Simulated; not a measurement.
## Rigid cleavage in InSb

Method: DFT PBEsol, scalar-relativistic, plane waves, PAW. The runs took a 420 eV cutoff, a Γ-centred 13×13×5 mesh and Gaussian smearing (0.15 eV). No spin polarisation. Energies are free energies at this smearing, counted from the undisturbed cell; pressure is positive in compression.

Zero of the scan (relaxed at this level):

```yaml
crystal:
  lattice:
    - [-3.25993, -3.25993, 0.00000]
    - [3.25993, -3.25993, 0.00000]
    - [0.00000, 0.00000, 13.03972]
  atoms:
    - { symbol: In, position: [0.50000, 0.50000, 0.06250] }
    - { symbol: In, position: [0.00000, 0.00000, 0.31250] }
    - { symbol: In, position: [0.50000, 0.50000, 0.56250] }
    - { symbol: In, position: [0.00000, 0.00000, 0.81250] }
    - { symbol: Sb, position: [0.50000, 0.00000, 0.18750] }
    - { symbol: Sb, position: [0.00000, 0.50000, 0.43750] }
    - { symbol: Sb, position: [0.50000, 0.00000, 0.68750] }
    - { symbol: Sb, position: [0.00000, 0.50000, 0.93750] }
```

The cut lies on the cell's a–b face, a (0 -1 0) plane (indices in the standard cell, whose axes needn't be the Cartesian ones shown) of area 21.25 Å², between layers 1.63 Å apart. Vector c is lengthened by d along the normal with the atoms' Cartesian places fixed: one unrelaxed cut a cell. The cell is metallic on the mesh throughout.

```tsv
d (Å)	energy (J/m²)
0.00	0.00
0.50	0.33
1.00	0.95
3.00	2.05
```

Task: Predict the traction dE/dd (GPa) at each point.

Result:
| d (Å) | traction dE/dd (GPa) |
| --- | --- |
| 0.00 | 0.0 |
| 0.50 | 11.5 |
| 1.00 | 12.0 |
| 3.00 | 1.2 |

Cost: 4 runs of about 17 core-minutes in all, on Arm Neoverse V2 (shared hosts).